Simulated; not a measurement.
# TaMo: from the listed structure to its properties

An exercise on one series of results from a longer session: the logs are not shown, and one member is left open.

Method: DFT r2SCAN, scalar-relativistic, plane waves, PAW.

## Starting point

It takes space group Cmmm (No. 65, orthorhombic). The conventional cell has a = 3.219 Å, b = 4.659 Å, c = 4.460 Å, α = 90.00°, β = 90.00°, γ = 90.00°. Around Ta (site symmetry mmm) lie 4 Mo at 2.75 Å and 4 Ta at 2.83 Å. Mo (site symmetry mmm) is surrounded by 4 Ta at 2.75 Å and 4 Mo at 2.83 Å.

Structure file:

```
CELL_PARAMETERS angstrom
1.60971 -2.32940 0.00000
1.60971 2.32940 0.00000
0.00000 0.00000 4.45999
ATOMIC_POSITIONS crystal
Ta 0.50000 0.50000 0.50000
Mo 0.00000 0.00000 0.00000
```

Source of the structure: the Materials Project (structure only).

Set-up of the first run:

(A quick probe on a coarse mesh, which set the mesh and smearing, is not shown.)

input.yaml

```yaml
crystal:
  lattice:
    - [1.60970798, -2.3293974034, 0.0]
    - [1.60970798, 2.3293974034, 0.0]
    - [0.0, 0.0, 4.4599889633]
  atoms:
    - { symbol: Ta, position: [0.5, 0.5, 0.5] }
    - { symbol: Mo, position: [0.0, 0.0, 0.0] }
basis:
  ecutwfc: 500
kpoints:
  mp_grid: { grid: [16, 16, 10] }
hamiltonian:
  xc: r2scan
scf:
  occupations: { method: gaussian, width: 0.1 }
output:
  forces: true
  stress: true
  eigenvalues: true
relax:
  adjacent_minimum: "off"
  f_tol: 0.005
  max_steps: 80
  cell: { stress_tol: 0.05 }
```

Steps of the session up to this table: The relaxation; Electronic structure at the relaxed geometry; The cell scaled to 0.97 of its volume; Point at V/V0 = 1.03; Point at V/V0 = 0.94; Volume × 1.06.

One table of the session follows, with a row left open; its other results are not shown here.

It belongs to the step «Energy against volume». 

| volume (Å³/atom) | energy above the lowest point (meV/atom) | pressure (GPa) |
| --- | --- | --- |
| 15.689 | 48.4 | 16.43 |
| 16.189 | 11.4 | 7.57 |
| 16.690 | 0.0 | -0.01 |
| 17.191 | ? | ? |
| 17.691 | 39.8 | -12.08 |

Estimate the missing values for volume (Å³/atom) = 17.191.

Worked estimate for «energy above the lowest point (meV/atom)». A straight line through the neighbours (16.690, 0.0) and (17.691, 39.8) gives 0.0 + (39.8 − 0.0) × (17.191 − 16.690) / (17.691 − 16.690) = 19.9; a parabola fitted to 3 rows on both sides gives 9.5.

As computed: energy above the lowest point (meV/atom): 10.5; pressure (GPa): -6.51. In «energy above the lowest point (meV/atom)» the line misses by +9.4 and the parabola by -1.0.

Wall time of the runs with 2 atoms in the input, where recorded: r2SCAN single point (2 runs), 4.1 to 98 s each; r2SCAN fixed-volume relaxation (4 runs), 1.7 to 2.3 min each; r2SCAN cell relaxation, 2.3 min. They ran on one thread (processor not recorded). This isn't a like-for-like benchmark. The program was a development build.
